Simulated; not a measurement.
Level of theory: DFT PBE, scalar-relativistic, plane waves, PAW. All cells share a 420 eV cutoff and Γ-centred k meshes spaced at most about 0.3 Å⁻¹ (about 0.25 or finer for metals, 2π included). No spin polarisation.

These are static total energies at zero pressure.

Two forms of LuSb were relaxed alike.

A.

```
Lu Sb
1.0
     3.92887    0.00000    0.00000
     0.00000    3.92887    0.00000
     0.00000    0.00000    3.33057
Lu Sb
1 1
Direct
  0.00000 0.00000 0.00000
  0.50000 0.50000 0.50000
```

B.

```
Lu Sb
1.0
     0.00000    3.04632    3.04632
     3.04632    0.00000    3.04632
     3.04632    3.04632    0.00000
Lu Sb
1 1
Cartesian
  0.0000 0.0000 0.0000
  3.0463 3.0463 3.0463
```

Task: Which is lower in energy, and by how much?

Result: B is lower, by 0.32 eV/atom. A has the tetragonally distorted caesium chloride type, space group P4/mmm (No. 123), 25.7 Å³/atom and no gap on its mesh; B has the rock salt type, space group Fm-3m (No. 225), 28.3 Å³/atom and no gap. Counting Sb atoms around Lu (those within 1.25 times the shortest such distance or 1.15 times the sum of covalent radii), A has Lu 8 and B has Lu 6. The lower one is the more open, so pressure narrows the difference. Origin: A, invented; B, reached from a Materials Project cell.

These runs have no spin–orbit coupling, which can matter for Sb. Cells relaxed within their symmetry can be saddle points.
